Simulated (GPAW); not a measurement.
Crystal: TiPd3.

```xyz
4
Lattice="3.8200 0.0000 0.0000 0.0000 3.8200 0.0000 0.0000 0.0000 3.8200" Properties=species:S:1:pos:R:3 pbc="T T T"
Pd    1.9100    1.9100    0.0000
Pd    1.9100    0.0000    1.9100
Pd    0.0000    1.9100    1.9100
Ti    0.0000    0.0000    0.0000
```

```yaml
Program: GPAW 26.7.0
Task: relaxation of cell and atoms
Functional: PBEsol
Potentials_or_basis: PAW data sets generated in the run's folder for this functional
Cutoff: 600 eV
Basis: pw
k_mesh: 6 × 6 × 6
Occupations: fermi-dirac, width 0.05 eV
Spin: no spin polarisation
```

At the start: pressure 8.8 GPa; volume 13.94 Å³/atom.

Q: How do energy, volume and symmetry change on relaxing?

A: Over 4 steps the energy falls by 15.2 meV/atom and the volume is 14.48 Å³/atom (+3.9 %); space group Pm-3m (No. 221, to 0.05 Å).

The path:
```csv
step,energy change (eV),largest force (eV/Å),pressure (GPa),volume (Å³)
1,0.0000,0.0000,8.80,55.74
2,-0.0231,0.0000,6.78,56.20
3,-0.0607,0.0000,0.35,57.83
4,-0.0609,0.0000,0.02,57.92
```

Final structure:
```
CELL_PARAMETERS angstrom
3.86920 0.00000 0.00000
0.00000 3.86920 0.00000
0.00000 0.00000 3.86920
ATOMIC_POSITIONS crystal
Pd 0.50000 0.50000 0.00000
Pd 0.50000 0.00000 0.50000
Pd 0.00000 0.50000 0.50000
Ti 0.00000 0.00000 0.00000
```

Caveat: the real-space grid changes only in steps as the cell moves.

Run time: the PBEsol cell relaxation behind this (4 atoms in its input) took 3.3 min of wall time on one thread of Arm Neoverse V1. The host was shared, so the time is rough.
